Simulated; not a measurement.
# In2Ni3S2: elastic constants, part 2 of 3

This session takes In2Ni3S2 and sets out to find the equilibrium cell, tighten the relaxation for response calculations and compute the elastic constants.

DFT PBE, scalar-relativistic, plane waves, PAW. The steps go on from the part before.

## 4. Tight relaxation for the response runs, with the smearing for a metal

Response functions are second derivatives at a minimum, so forces and stress are first brought close to zero on the mesh and occupations that the response runs use.

input.yaml

```yaml
crystal:
  lattice:
    - [2.7183026474, 1.5694127652, 4.547664931]
    - [-2.7183026474, 1.5694127652, 4.547664931]
    - [0.0, -3.1388255305, 4.547664931]
  atoms:
    - { symbol: In, position: [0.5, 0.5, 0.5] }
    - { symbol: In, position: [0.0, 0.0, 0.0] }
    - { symbol: Ni, position: [0.5, 0.0, 0.0] }
    - { symbol: Ni, position: [0.0, 0.5, 0.0] }
    - { symbol: Ni, position: [0.0, 0.0, 0.5] }
    - { symbol: S, position: [0.7236440514, 0.7236440514, 0.7236440514] }
    - { symbol: S, position: [0.2763559486, 0.2763559486, 0.2763559486] }
basis:
  ecutwfc: 420
kpoints:
  mp_grid: { grid: [9, 9, 9] }
hamiltonian:
  xc: pbe
scf:
  occupations: { method: fermi_dirac, width: 0.15 }
output:
  forces: true
  stress: true
  eigenvalues: true
  write_density: true
  write_potential: true
  elf: true
  volumetric_format: npy
relax:
  adjacent_minimum: "off"
  f_tol: 0.001
  max_steps: 60
  cell: { stress_tol: 0.01 }
```

Started as:

```console
> dft run input.yaml --threads 2 --pin off --max-ram 5120MiB --backend cpu --events-out ev --progress --plain --runs-dir out
```

Output:

```text
Warning: RAYON_NUM_THREADS=2 ignored (pool sized by the plan → 2); use --threads N
band count auto-derived: 57 (N_el = 92.0; filled up to band 46; 56 by the electrons, moments and atoms)
Engine: dft, aarch64-unknown-linux-gnu
Pseudopotentials: kind: paw
Pseudopotential: In, paw, valence charge 13, recommended cutoff 420 eV (normal), In.paw
Pseudopotential: Ni, paw, valence charge 18, recommended cutoff 420 eV (normal), Ni.paw
Pseudopotential: S, paw, valence charge 6, recommended cutoff 420 eV (normal), S.paw
Functional definition: PBE
  parameter kappa = 0.804
  parameter beta = 0.06672455060314922
  exchange = pbe_x(kappa = kappa, mu = beta*pi^2/3)
  correlation = pbe_c(beta = beta)
Crystal: 7 atoms, lattice volume = 116.406 Å³
Basis set: ecut = 420 eV, 2271 PW (Γ), exchange–correlation on 80×80×80 points (8 copies of the dense FFT grid, shifted against one another)
Bands: 57, of which v1, the nominal top of the filled ones, is band 46 counted from 1 (45 counted from 0)
Symmetry: 12 space group operations
Space group: R-3m (ITA 166), of the structure as read, at distance tolerance 4.9e-5 Å
k-points: 85 of 729
Non-local potential: In, projectors of the file, l = 0: 2, l = 1: 2, l = 2: 2, l = 3: 2
Non-local potential: Ni, projectors of the file, l = 0: 3, l = 1: 2, l = 2: 3, l = 3: 1
Non-local potential: S, projectors of the file, l = 0: 2, l = 1: 2, l = 2: 2
PAW form: soft (Blöchl's): semilocal exchange-correlation on the pseudo side does not see the compensation charge
PAW one-centre angular grid: In, 590 points (default); XC on 64 Gauss nodes
PAW one-centre angular grid: Ni, 590 points (default); XC on 64 Gauss nodes
PAW one-centre angular grid: S, 110 points (default); XC on 64 Gauss nodes
Initial density: superposition of atomic densities (neutral atoms: chi_scale 0, normalization atom), corrected by the library's trained network
Initial wavefunctions: pseudopotential atomic-orbital guess
Functional: x = pbe(κ = 0.804, μ = 0.2195149727645171), c = pbe(β = 0.06672455060314922)
SCF iter   1: F=—  HF=-30522.006616 eV  |F-HF|=—  |Δ(HF+E_count)|=         —  Δρ=7.42e-3  dr2=4.11e-2  ethr=1.77e-3  ⟨swp⟩=7.3  Hψ=19167  notcnv=0  defer=13
preconditioner: auto → Kerker (q_TF=auto, 2.623 Å⁻¹)  [metal: Δε(μ)=0.032 eV  Ē_g=11.111 eV  σ=0.150 eV  W_gap=0.05  n_scr=26 (ndim 8)  ℏωp=28.4 eV  f_vac=0.000  D(μ)=3.45/eV (n_scr^D=26)]
SCF iter   2: F=—  HF=-30521.999285 eV  |F-HF|=—  |Δ(HF+E_count)|=   7.33e-3  Δρ=2.95e-3  dr2=9.77e-3  ethr=4.47e-5  ⟨swp⟩=1.4  Hψ=5677  notcnv=0  defer=13
SCF iter   3: F=—  HF=-30521.997774 eV  |F-HF|=—  |Δ(HF+E_count)|=   1.51e-3  Δρ=5.15e-4  dr2=7.21e-4  ethr=1.06e-5  ⟨swp⟩=1.0  Hψ=4751  notcnv=0  defer=13
SCF iter   4: F=—  HF=-30521.997617 eV  |F-HF|=—  |Δ(HF+E_count)|=   1.56e-4  Δρ=1.78e-4  dr2=9.06e-5  ethr=7.84e-7  ⟨swp⟩=2.0  Hψ=7941  notcnv=0  defer=13
SCF iter   5: F=—  HF=-30521.997595 eV  |F-HF|=—  |Δ(HF+E_count)|=   2.18e-5  Δρ=1.13e-4  dr2=1.26e-5  ethr=9.85e-8  ⟨swp⟩=2.1  Hψ=6877  notcnv=0  defer=13
SCF iter   6: F=—  HF=-30521.997594 eV  |F-HF|=—  |Δ(HF+E_count)|=   1.96e-6  Δρ=5.19e-5  dr2=2.06e-6  ethr=1.37e-8  ⟨swp⟩=2.2  Hψ=7314  notcnv=0  defer=13
SCF iter   7: F=—  HF=-30521.997593 eV  |F-HF|=—  |Δ(HF+E_count)|=   1.28e-7  Δρ=1.10e-5  dr2=1.67e-7  ethr=2.24e-9  ⟨swp⟩=2.4  Hψ=6948  notcnv=0  defer=13
SCF iter   8: F=-30521.997593 eV  HF=-30521.997593 eV  |F-HF|=1.29e-8  |Δ(HF+E_count)|=   4.96e-9  Δρ=3.25e-6  dr2=2.62e-8  ethr=1.09e-10  ⟨swp⟩=12.3  Hψ=32865  notcnv=0
SCF 1 converged in 8 iterations: F = -30521.997593 eV  dr2 = 2.62e-8
relax step   1: F+E_penalty+E_count = -30521.99759336 eV  Δ(F+E_penalty+E_count) = +0.000e0 eV  max|allowed force component| = 6.564e-2 eV/Å  Δτ_max = 0.0000 Å  P = +0.307 GPa  Ω = 116.406 Å³  (8 SCF iters, dr2 threshold 1.00e-7 eV, accepted)
Crystal: 7 atoms, lattice volume = 116.734 Å³
Basis set: ecut = 420 eV, 2283 PW (Γ), exchange–correlation on 80×80×80 points (8 copies of the dense FFT grid, shifted against one another)
Initial density: handed on by an earlier stage of this run
Initial wavefunctions: those handed on with the density
iter 1 solved again at ethr=3.69e-7 eV; its pass at ethr=3.10e-3 eV (dr2=3.39e-4 eV) is discarded
SCF iter   1: F=—  HF=-30521.997903 eV  |F-HF|=—  |Δ(HF+E_count)|=         —  Δρ=4.40e-4  dr2=3.60e-4  ethr=3.69e-7  ⟨swp⟩=2.0  Hψ=20097  notcnv=0
preconditioner: auto → Kerker (q_TF=auto, 2.622 Å⁻¹)  [metal: Δε(μ)=0.016 eV  Ē_g=11.088 eV  σ=0.150 eV  W_gap=0.03  n_scr=26 (ndim 8)  ℏωp=28.3 eV  f_vac=0.000  D(μ)=3.43/eV (n_scr^D=20)]
SCF iter   2: F=—  HF=-30521.997882 eV  |F-HF|=—  |Δ(HF+E_count)|=   2.14e-5  Δρ=2.05e-4  dr2=1.20e-4  ethr=3.69e-7  ⟨swp⟩=1.0  Hψ=4845  notcnv=0
SCF iter   3: F=—  HF=-30521.997861 eV  |F-HF|=—  |Δ(HF+E_count)|=   2.04e-5  Δρ=9.15e-5  dr2=1.69e-5  ethr=1.30e-7  ⟨swp⟩=1.6  Hψ=4961  notcnv=0
SCF iter   4: F=—  HF=-30521.997859 eV  |F-HF|=—  |Δ(HF+E_count)|=   2.28e-6  Δρ=3.37e-5  dr2=1.40e-6  ethr=1.84e-8  ⟨swp⟩=1.8  Hψ=5131  notcnv=0
iter 5 did not close the SCF: its close was put off for the readings that it lacked (scf_convergence_deferred on its scf_iter line)
SCF iter   5: F=-30521.997859 eV  HF=-30521.997859 eV  |F-HF|=5.09e-8  |Δ(HF+E_count)|=   1.65e-7  Δρ=1.09e-5  dr2=1.26e-7  ethr=1.52e-9  ⟨swp⟩=2.0  Hψ=6672  notcnv=0
SCF iter   6: F=-30521.997859 eV  HF=-30521.997859 eV  |F-HF|=3.94e-9  |Δ(HF+E_count)|=   2.10e-9  Δρ=3.18e-6  dr2=1.57e-8  ethr=1.37e-10  ⟨swp⟩=6.0  Hψ=31972  notcnv=0
SCF 2 converged in 6 iterations: F = -30521.997859 eV  dr2 = 1.57e-8
relax step   2: F+E_penalty+E_count = -30521.99785885 eV  Δ(F+E_penalty+E_count) = -2.655e-4 eV  max|allowed force component| = 4.175e-2 eV/Å  Δτ_max = 0.0012 Å  P = +0.056 GPa  Ω = 116.734 Å³  energy of the carried Pulay correction = -9.951e-5 eV  (6 SCF iters, dr2 threshold 5.41e-7 eV, accepted)
Crystal: 7 atoms, lattice volume = 116.686 Å³
iter 1 solved again at ethr=6.35e-8 eV; its pass at ethr=3.10e-3 eV (dr2=5.84e-5 eV) is discarded
SCF iter   1: F=—  HF=-30521.997987 eV  |F-HF|=—  |Δ(HF+E_count)|=         —  Δρ=2.66e-4  dr2=6.32e-5  ethr=6.35e-8  ⟨swp⟩=2.0  Hψ=17913  notcnv=0
preconditioner: auto → Kerker (q_TF=auto, 2.622 Å⁻¹)  [metal: Δε(μ)=0.015 eV  Ē_g=11.087 eV  σ=0.150 eV  W_gap=0.02  n_scr=26 (ndim 8)  ℏωp=28.3 eV  f_vac=0.000  D(μ)=3.42/eV (n_scr^D=20)]
SCF iter   2: F=—  HF=-30521.997990 eV  |F-HF|=—  |Δ(HF+E_count)|=   3.57e-6  Δρ=1.21e-4  dr2=1.65e-5  ethr=6.35e-8  ⟨swp⟩=1.0  Hψ=4845  notcnv=0
SCF iter   3: F=—  HF=-30521.997987 eV  |F-HF|=—  |Δ(HF+E_count)|=   2.82e-6  Δρ=3.75e-5  dr2=1.95e-6  ethr=1.80e-8  ⟨swp⟩=1.5  Hψ=5051  notcnv=0
SCF iter   4: F=—  HF=-30521.997987 eV  |F-HF|=—  |Δ(HF+E_count)|=   2.81e-7  Δρ=9.89e-6  dr2=1.81e-7  ethr=2.12e-9  ⟨swp⟩=2.2  Hψ=5976  notcnv=0
iter 5 did not close the SCF: its close was put off for the readings that it lacked (scf_convergence_deferred on its scf_iter line)
SCF iter   5: F=-30521.997987 eV  HF=-30521.997987 eV  |F-HF|=1.15e-8  |Δ(HF+E_count)|=   4.79e-8  Δρ=3.36e-6  dr2=2.04e-8  ethr=1.97e-10  ⟨swp⟩=2.1  Hψ=6421  notcnv=0
SCF iter   6: F=-30521.997987 eV  HF=-30521.997987 eV  |F-HF|=2.76e-9  |Δ(HF+E_count)|=   2.47e-9  Δρ=1.58e-6  dr2=4.65e-9  ethr=2.22e-11  ⟨swp⟩=5.8  Hψ=28073  notcnv=0
SCF 3 converged in 6 iterations: F = -30521.997987 eV  dr2 = 4.65e-9
relax step   3: F+E_penalty+E_count = -30521.99798701 eV  Δ(F+E_penalty+E_count) = -1.282e-4 eV  max|allowed force component| = 5.627e-3 eV/Å  Δτ_max = 0.0033 Å  P = -0.021 GPa  Ω = 116.686 Å³  energy of the carried Pulay correction = -8.513e-5 eV  (6 SCF iters, dr2 threshold 1.09e-7 eV, accepted)
[... 10 lines left out ...]
relax step   4: F+E_penalty+E_count = -30521.99799459 eV  Δ(F+E_penalty+E_count) = -7.580e-6 eV  max|allowed force component| = 2.986e-4 eV/Å  Δτ_max = 0.0004 Å  P = -0.008 GPa  Ω = 116.685 Å³  energy of the carried Pulay correction = -8.471e-5 eV  (6 SCF iters, dr2 threshold 2.93e-9 eV, accepted)
[... 11 lines left out ...]
relax step   5: F+E_penalty+E_count = -30521.99799878 eV  Δ(F+E_penalty+E_count) = -4.191e-6 eV  max|allowed force component| = 2.804e-4 eV/Å  Δτ_max = 0.0000 Å  P = -0.000 GPa  Ω = 116.675 Å³  energy of the carried Pulay correction = -8.173e-5 eV  (6 SCF iters, dr2 threshold 4.81e-10 eV, accepted)
Initial wavefunctions: pseudopotential atomic-orbital guess (no wavefunctions were taken with the density)
iter 1 solved again at ethr=5.37e-7 eV; its pass at ethr=3.10e-3 eV (dr2=4.94e-4 eV) is discarded
SCF iter   1: F=—  HF=-30521.997842 eV  |F-HF|=—  |Δ(HF+E_count)|=         —  Δρ=1.65e-4  dr2=6.60e-7  ethr=5.37e-7  ⟨swp⟩=3.0  Hψ=29106  notcnv=0
eigensolver tolerance schedule: the retry pair's looser diagonalisation over-reported the residual by 747.49 of it (diagonalisation noise at 0.15 of the residual, at the tolerance the schedule requests for it); recorded, not acted on — ethr = c·dr2/N_el stays at c = 1.0e-1
SCF iter   2: F=—  HF=-30521.998025 eV  |F-HF|=—  |Δ(HF+E_count)|=   1.83e-4  Δρ=8.38e-5  dr2=1.71e-7  ethr=7.17e-10  ⟨swp⟩=2.0  Hψ=8798  notcnv=0
SCF iter   3: F=—  HF=-30521.998085 eV  |F-HF|=—  |Δ(HF+E_count)|=   5.97e-5  Δρ=1.01e-6  dr2=5.94e-10  ethr=1.86e-10  ⟨swp⟩=1.2  Hψ=4868  notcnv=0
SCF iter   4: F=—  HF=-30521.998085 eV  |F-HF|=—  |Δ(HF+E_count)|=   2.85e-9  Δρ=2.05e-7  dr2=3.38e-11  ethr=1.00e-12  ⟨swp⟩=2.0  Hψ=7545  notcnv=0
SCF iter   5: F=—  HF=-30521.998085 eV  |F-HF|=—  |Δ(HF+E_count)|=  9.46e-11  Δρ=1.08e-7  dr2=1.23e-11  ethr=1.00e-12  ⟨swp⟩=1.0  Hψ=4845  notcnv=0
iter 6 did not close the SCF: its close was put off for the readings that it lacked (scf_convergence_deferred on its scf_iter line)
SCF iter   6: F=-30521.998085 eV  HF=-30521.998085 eV  |F-HF|=1.46e-11  |Δ(HF+E_count)|=  1.82e-11  Δρ=1.72e-8  dr2=6.51e-13  ethr=1.00e-12  ⟨swp⟩=1.0  Hψ=4845  notcnv=0
iter 7 did not close the SCF: its close was put off for the readings that it lacked (scf_convergence_deferred on its scf_iter line)
SCF iter   7: F=-30521.998085 eV  HF=-30521.998085 eV  |F-HF|=7.28e-12  |Δ(HF+E_count)|=  1.09e-11  Δρ=6.30e-9  dr2=6.26e-14  ethr=1.00e-12  ⟨swp⟩=1.0  Hψ=4845  notcnv=0
iter 8 did not close the SCF: its close was put off for the readings that it lacked (scf_convergence_deferred on its scf_iter line)
SCF iter   8: F=-30521.998085 eV  HF=-30521.998085 eV  |F-HF|=0.00e0  |Δ(HF+E_count)|=    0.00e0  Δρ=9.41e-10  dr2=1.93e-15  ethr=1.00e-12  ⟨swp⟩=1.0  Hψ=4845  notcnv=0
iter 9 did not close the SCF: its close was put off for the readings that it lacked (scf_convergence_deferred on its scf_iter line)
SCF iter   9: F=-30521.998085 eV  HF=-30521.998085 eV  |F-HF|=3.64e-12  |Δ(HF+E_count)|=  3.64e-12  Δρ=4.95e-10  dr2=4.38e-16  ethr=1.00e-12  ⟨swp⟩=1.0  Hψ=4845  notcnv=0
SCF iter  10: F=-30521.998085 eV  HF=-30521.998085 eV  |F-HF|=1.46e-11  |Δ(HF+E_count)|=  3.64e-12  Δρ=1.22e-10  dr2=3.39e-17  ethr=1.00e-12  ⟨swp⟩=2.1  Hψ=13670  notcnv=0
SCF 6 converged in 10 iterations: F = -30521.998085 eV  dr2 = 3.39e-17
relax step   6: F+E_penalty+E_count = -30521.99808474 eV  Δ(F+E_penalty+E_count) = -8.596e-5 eV  max|allowed force component| = 2.676e-4 eV/Å  Δτ_max = 0.0000 Å  P = -0.001 GPa  Ω = 116.675 Å³  stress off target by 1.93e-3 GPa  SCF on the basis re-selected at this cell (its energy is not comparable with the rows above)  (10 SCF iters)
basis re-selected at this cell: Δ(F+E_penalty+E_count) = -8.596e-5 eV, ΔP = -0.001 GPa vs the last step (what re-selecting the basis moved, of the pressure what is left beyond the Pulay correction that the steps carried, after the strain that the cell walked since its last selection, with what the two solves' SCF thresholds leave and, on support functions, any second-order correction that the steps lacked; it is no measure of the basis error at this ecutwfc). This SCF's stress stands 1.93e-3 GPa from its target on what of the cell is left free (relax.cell.stress_tol is 1.00e-2 GPa) and its largest allowed force component is 2.68e-4 eV/Å (relax.f_tol is 1.00e-3 eV/Å): within both
SCF converged after 10 iterations
Free energy (F): -30521.998085 eV
Harris-Foulkes:  -30521.998085 eV  (|F-HF|=1.46e-11)
Internal energy: -30521.745097 eV  (E = F + TS)
E sigma→0 (E₀):  -30521.871591 eV
Entropy (-TS):   -0.252988 eV (-36.141 meV/atom)
Fermi energy:    12.178943 eV
--- Per-component energies (eV) ---
  E_band       = -1123.071349
  E_kinetic    = 1552.710062
  E_local      = -17012.307240  (includes V_loc(G=0)·N_el)
  E_nonlocal   = 2708.432881
  E_hartree    = 7270.370404
  E_xc         = -880.266769
  E_vxc        = -702.953557  (∫ρ·V_xc dr)
  E_paw        = -14408.789582  (= ΣΔE_a)
  E_vpaw       = -2209.695892  (= ΣTr[D̂ρ^β])
  E_aug_tail   = 0.001589  (compensation charges beyond the density's cutoff)
  E_ewald      = -9751.896442
  E_smearing   = -0.252988  (= −TS)
  E_closure    = -0.000000  (closes the sum)
  Σ components = -30521.998085   (vs F -30521.998085, Δ=0.00e0)
--- Forces (eV/Å), atoms counted from 1 ---
  atom   1  In     0.00000000     0.00000000     0.00000000
  atom   2  In     0.00000000     0.00000000     0.00000000
  atom   3  Ni     0.00000000     0.00000000     0.00000000
  atom   4  Ni     0.00000000     0.00000000     0.00000000
  atom   5  Ni     0.00000000    -0.00000000    -0.00000000
  atom   6  S     -0.00000000     0.00000000    -0.00026757
  atom   7  S     -0.00000000    -0.00000000     0.00026757
  max |Σ_I F_I| component: 1.39e-17 eV/Å
--- Stress (GPa, compression-positive) ---
       -0.001931       0.000000       0.000000
        0.000000      -0.001931      -0.000000
        0.000000      -0.000000       0.000619
  P = ⅓ Tr σ = -0.0011 GPa (-0.011 kbar)
--- Band table (eV; the first three rows and the last of 85) ---
  k-point 0: bands = ["-91.1033", "-91.0982", "-91.0982", "-51.8694", "-51.8384", "-51.8384", "-51.3724", "-51.3582", "-51.3582", "-51.3357", "-51.3357", "-51.3292", "-2.4933", "-2.4152", "-2.4152", "-2.4017", "-2.4017", "-2.3332", "-2.3036", "-2.2699", "-2.2699", "-2.2177", "-2.2177", "-0.9678", "5.3393", "6.3404", "6.5425", "6.5425", "7.6005", "8.1332", "8.5804", "8.5804", "9.5263", "9.5263", "9.9507", "10.1841", "10.1841", "10.3866", "10.4614", "10.4614", "10.7280", "10.7280", "10.7282", "10.9264", "10.9264", "11.4916", "11.9254", "11.9254", "12.6349", "12.6485", "15.9581", "15.9581", "16.9469", "16.9469", "17.3000", "20.6239", "22.3946"]
  k-point 1: bands = ["-91.1031", "-91.0983", "-91.0982", "-51.8686", "-51.8392", "-51.8384", "-51.3717", "-51.3580", "-51.3574", "-51.3367", "-51.3360", "-51.3297", "-2.4687", "-2.4233", "-2.4130", "-2.3972", "-2.3971", "-2.3147", "-2.3044", "-2.2692", "-2.2678", "-2.2216", "-2.2216", "-0.9905", "5.3184", "6.3308", "6.5057", "6.5656", "7.5255", "8.0621", "8.4330", "8.6035", "9.5162", "9.5347", "9.9251", "10.1313", "10.1963", "10.2293", "10.3740", "10.4441", "10.6287", "10.7352", "10.7387", "11.0088", "11.0911", "11.6109", "12.0482", "12.0898", "12.7564", "13.0785", "15.9228", "16.0368", "16.6118", "17.1451", "17.3876", "20.3575", "21.8469"]
  k-point 2: bands = ["-91.1027", "-91.0987", "-91.0982", "-51.8661", "-51.8414", "-51.8383", "-51.3698", "-51.3575", "-51.3552", "-51.3393", "-51.3369", "-51.3310", "-2.4520", "-2.4248", "-2.4074", "-2.3844", "-2.3843", "-2.3174", "-2.2984", "-2.2674", "-2.2327", "-2.2323", "-2.1759", "-1.0683", "5.2702", "6.2133", "6.4352", "6.6407", "7.4973", "7.8790", "8.0880", "8.6192", "9.4467", "9.5463", "9.6966", "9.9390", "10.1877", "10.2319", "10.3084", "10.5286", "10.6201", "10.7343", "10.8287", "10.9947", "11.3583", "11.7817", "12.2184", "12.5002", "13.0629", "14.1871", "15.8261", "15.8862", "16.2127", "17.6220", "17.7158", "19.8324", "20.9045"]
  k-point 84: bands = ["-91.1031", "-91.0983", "-91.0982", "-51.8686", "-51.8392", "-51.8383", "-51.3718", "-51.3580", "-51.3574", "-51.3367", "-51.3360", "-51.3297", "-2.4791", "-2.4092", "-2.3906", "-2.3786", "-2.3460", "-2.3432", "-2.2818", "-2.2817", "-2.2611", "-2.2600", "-1.6080", "-1.5308", "4.6951", "5.7367", "6.6741", "6.9545", "7.7057", "7.7661", "7.8383", "8.6959", "9.0287", "9.5230", "9.5239", "9.6511", "9.9133", "10.0263", "10.4598", "10.5193", "10.7084", "10.8530", "10.8697", "11.3963", "11.8707", "12.0103", "12.5151", "12.8872", "14.4603", "15.2615", "15.9524", "16.0043", "16.4622", "17.7985", "18.1746", "18.8691", "19.2961"]
--- Relaxed structure (5 steps of the walk, 5 accepted, 1 SCFs on fresh bases) ---
  F+E_penalty+E_count = -30521.99808474 eV   max|allowed force component| = 2.676e-4 eV/Å   (the final SCF, on the basis selected at the relaxed cell)
  cell:  # Å, volume = 116.6750 Å³
    - [2.71851843178406, 1.5695373483707837, 4.557457229093773]
    - [-2.71851843178406, 1.5695373483707837, 4.557457229093773]
    - [2.2583537810122787e-34, -3.139074696791675, 4.557457229076515]
  atoms:
    - { symbol: In, position: [0.4999999999999999, 0.4999999999999999, 0.4999999999999999] }
    - { symbol: In, position: [3.902520801185279e-21, 3.902520801185291e-21, 3.902520801212879e-21] }
    - { symbol: Ni, position: [0.5, 0.0, -2.7755575615628914e-17] }
    - { symbol: Ni, position: [0.0, 0.5, -2.7755575615628914e-17] }
    - { symbol: Ni, position: [0.0, 0.0, 0.5] }
    - { symbol: S, position: [0.723521018544056, 0.723521018544056, 0.7235210185440559] }
    - { symbol: S, position: [0.2764789814559439, 0.2764789814559439, 0.27647898145594396] }
```

Wall time 1.9 min (2 threads of Arm Neoverse V1, shared host); peak memory 0.73 GiB.

Step by step:

| step | energy from step 1 (eV/cell) | largest force component (eV/Å) | pressure (GPa) | volume (Å³) |
| --- | --- | --- | --- | --- |
| 1 | 0.0000 | 0.0656 | 0.31 | 116.41 |
| 2 | -0.0003 | 0.0418 | 0.06 | 116.73 |
| 3 | -0.0004 | 0.0056 | -0.02 | 116.69 |
| 4 | -0.0004 | 0.0003 | -0.01 | 116.68 |
| 5 | -0.0004 | 0.0003 | 0.00 | 116.67 |
| 6 | -0.0005 | 0.0003 | 0.00 | 116.67 |

Step 1 is the start. Step 6 repeats the geometry before it on a plane-wave basis chosen anew for that cell, so its energy need not be comparable with the rows above.

Lengths and angles in the start's conventional setting:

|  | before | after | change |
| --- | --- | --- | --- |
| a (Å) | 5.437 | 5.437 | 0.0 % |
| b (Å) | 5.437 | 5.437 | 0.0 % |
| c (Å) | 13.643 | 13.672 | +0.2 % |
| volume (Å³/atom) | 16.63 | 16.67 | +0.2 % |
| shortest distance (Å) | 2.169 | 2.172 | +0.2 % |
| space group (0.01 Å) | R-3m | R-3m | same |

The run keeps the 12 symmetry operations of the start, so it could not have lowered the symmetry.

Axes a, b and c in the maps are those of this run's conventional cell (a, b, c = 5.437, 5.437, 13.672 Å).

Density in a lattice plane of the grid's cell (edges 5.44 and 13.67 Å, at 0.000 of the third edge), which holds In and Ni and S.

Ten even steps from ' ' (0.05 e/Å³) to '@' (60.72 e/Å³):
```
                    
                    
                    
                    
                    
                    
                    
                    
                    
::      ..@@..      
                    
                    
                    
                    
                    
                    
                    
                    
                    
::                  
```
Columns run along the first of these edges and rows up along the second, over one cell in 10 and 20 even steps from the bottom left corner. Atoms in the plane (fractional): In at (1.00, 0.50), In at (0.00, 0.00), Ni at (0.50, 0.50), S at (1.00, 0.72), S at (0.00, 0.28).

ELF in the same plane.

Ten even steps from ' ' (0.00) to '@' (0.88):
```
::::::..........::::
----::::::::::::::--
::..::::::--::::::..
**==..::::--::::..==
::%%**::::::::::**%%
==@@##..  ..  ..##@@
@@%%::  ......  ::%%
....  ..::--::..  ..
::--::::::::::::::--
  ..::::--%%--::::..
::--::::::::::::::--
....  ..::--::..  ..
@@%%::  ......  ::%%
==@@##..  ..  ..##@@
::%%**::::::::::**%%
**==..::::--::::..==
::..::::::--::::::..
----::::::::::::::--
::::::..........::::
  ..::..      ..::..
```
Columns run along the first of these edges and rows up along the second, over one cell in 10 and 20 even steps from the bottom left corner. Atoms in the plane (fractional): In at (1.00, 0.50), In at (0.00, 0.00), Ni at (0.50, 0.50), S at (1.00, 0.72), S at (0.00, 0.28).

Both are smooth fields of the valence electrons: close to the nuclei they are not physical.

Maxima of ELF outside the ion cores: 0.92 in the shell around S, 0.8 Å from S; 0.86 beside S, off the lines to its neighbours, 0.8 Å from S.

[end of part 2 of 3]
